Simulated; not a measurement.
NMR crystallography of Al2O3 with arsenic replacing O: given against relaxed positions

Start: a supercell of Al2O3 (space group Pbcn) built from a computed structure from the Materials Project (it need not be an observed phase), with all atoms left at the host's positions.

Space group C2 (No. 5); a = 9.9708, b = 9.6939, c = 8.6673 Å, β = 125.11°.

```csv
site,Wyckoff,site symmetry,x,y,z
Al1,4c,1,0.4145,0.2489,0.6096
Al2,4c,1,0.9145,0.2489,0.6096
Al5,4c,1,0.3049,0.2511,0.8904
Al6,4c,1,0.8049,0.2511,0.8904
Al9,4c,1,0.3355,0.5011,0.3904
Al10,4c,1,0.8355,0.5011,0.3904
Al13,4c,1,0.4451,0.4989,0.1096
Al14,4c,1,0.9451,0.4989,0.1096
O17,4c,1,0.2470,0.3215,0.3460
O18,4c,1,0.7470,0.3215,0.3460
O21,4c,1,0.4010,0.6785,0.1540
O22,4c,1,0.4010,0.1785,0.1540
O25,4c,1,0.5030,0.4285,0.6540
O26,4c,1,0.0030,0.4285,0.6540
O29,4c,1,0.8490,0.5715,0.8460
O30,4c,1,0.8490,0.0715,0.8460
As,2a,2,0.5000,0.3503,0.0000
O34,2a,2,0.0000,0.3503,0.0000
O35,2b,2,0.5000,0.6497,0.5000
O36,2b,2,0.5000,0.1497,0.5000
O37,4c,1,0.7500,0.3997,0.0000
O39,4c,1,0.7500,0.6003,0.5000
```

One atom of each set is listed; the run and its k-mesh use a cell of 40 atoms with edges of 6.95, 8.67, 8.59 Å.

Method: Kohn–Sham DFT, PBE, plane waves and PAW, scalar-relativistic, 420 eV cutoff, Γ-centred 3×3×3 k-points, Fermi–Dirac smearing 0.01 eV, cell charge -1.

The largest force at the start is 12 eV/Å. Relaxing the ions at fixed cell moves them by 0.476 Å at most (atom 7, Al) and 0.149 Å rms.

| site | moved (Å) | first shell before | first shell after | V_zz before (10²¹ V/m²) | η before |
| --- | --- | --- | --- | --- | --- |
| Al2 | 0.078 | 6 O at 1.87–2.03 Å | 6 O at 1.85–1.96 Å | 1.12 | 0.59 |
| Al5 | 0.476 | 1 As at 1.87 Å, 5 O at 1.89–2.03 Å | 3 O at 1.79–1.86 Å, 1 As at 2.16 Å; also 3 O at 2.35–2.65 Å | -7.28 | 0.19 |
| Al6 | 0.077 | 6 O at 1.87–2.03 Å | 6 O at 1.86–2.11 Å | 1.54 | 0.80 |
| Al13 | 0.112 | 5 O at 1.87–2.03 Å, 1 As at 1.97 Å | 5 O at 1.83–2.12 Å, 1 As at 2.23 Å | -5.95 | 0.28 |
| O22 | 0.167 | 4 Al at 1.89–2.03 Å | 3 Al at 1.84–1.93 Å | -5.40 | 0.17 |
| O26 | 0.056 | 4 Al at 1.89–2.03 Å | 4 Al at 1.89–2.16 Å | -3.82 | 0.33 |
| O29 | 0.145 | 4 Al at 1.89–2.03 Å | 4 Al at 1.84–2.14 Å | -4.34 | 0.45 |
| O30 | 0.101 | 4 Al at 1.89–2.03 Å | 4 Al at 1.86–2.12 Å | -3.46 | 0.62 |
| As | 0.227 | 4 Al at 1.87–1.97 Å | 4 Al at 2.16–2.23 Å | -12.85 | 0.80 |
| O34 | 0.001 | 4 Al at 1.87–1.97 Å | 4 Al at 1.87–1.98 Å | -2.62 | 0.49 |
| O35 | 0.034 | 4 Al at 1.87–1.97 Å | 4 Al at 1.92–2.03 Å | -2.85 | 0.21 |
| O37 | 0.168 | 4 Al at 1.87–1.97 Å | 3 Al at 1.80–1.87 Å | 2.88 | 0.37 |

**Question.** How do the gradients change?

**Answer.** 

```tsv
site	V_zz after	η after	change of V_zz
Al2	-0.98	0.63	–
Al5	-4.99	0.00	+2.29
Al6	2.71	0.71	+1.17
Al13	-4.05	0.44	+1.90
O22	-7.82	0.16	-2.42
O26	-3.24	0.99	+0.58
O29	-5.89	0.97	-1.55
O30	2.84	0.95	–
As	4.23	0.60	–
O34	2.47	0.58	–
O35	-1.95	0.39	+0.90
O37	3.96	0.58	+1.08
```

The largest change of V_zz along a kept axis is on O22, from -5.40 to -7.82. The whole tensor moves most on As, by 9.51 along its most changed direction. In per cent, |V_zz| changes by -32 to +76 on Al, -32 to +45 on O (all sites that start above 0.5, bar those whose gradient vanishes or changes sign or whose main axis turns by over 40°). Where |V_zz| stays above 0.1 and the axes keep their order, η moves most on O26, from 0.33 to 0.99. On O37, O35 V_xx and V_yy change places (or their axes turn by over 50°), so the two values of η hide a larger change. On As, O30, O34, Al2 the largest principal value lies along another axis in the second run, so the two V_zz can't be compared directly. The table leaves out 10 of the 22 sites, with |V_zz| up to 4.07; their tensors move by 1.77 at most along any direction. The statements above cover all sites. The host's own positions weren't relaxed first, so part of the change far from the defect can be the host's relaxation.

The defect repeats with the cell of 40 atoms, so it feels its images: sites between two images don't show the values beside a lone defect, and zeros or small values of η there can come from the images' arrangement. Al and O carry a gradient in the pure host already, so the values there aren't the defect's effect alone. A uniform background compensates the cell's charge.
Before: The cell keeps the host's lattice, where the PBE pressure is 18 GPa (in a charged cell this depends on the convention for the mean potential). The neighbours have not yet relaxed around the defect (largest force 12 eV/Å), so the values at and beside it are those of a strained start, not of the defect in a real crystal.
After: The relaxation keeps the site symmetry 2 of the start, so the impurity can move only along its axis; a start off the site could end lower. The cell keeps the host's lattice, where the PBE pressure is 14 GPa (in a charged cell this depends on the convention for the mean potential).

Run times: of two timed runs behind this (inputs of 40 atoms), the shorter needed 1.8 min of wall time and the longer 6.7 min, on one thread of Arm Neoverse V1. Launch command: `dft run input.yaml --threads 1 --pin off --max-ram 3072MiB --backend cpu --events-out ev --progress --plain --runs-dir out`. The machines were shared, so the times are rough. The program was a development build.
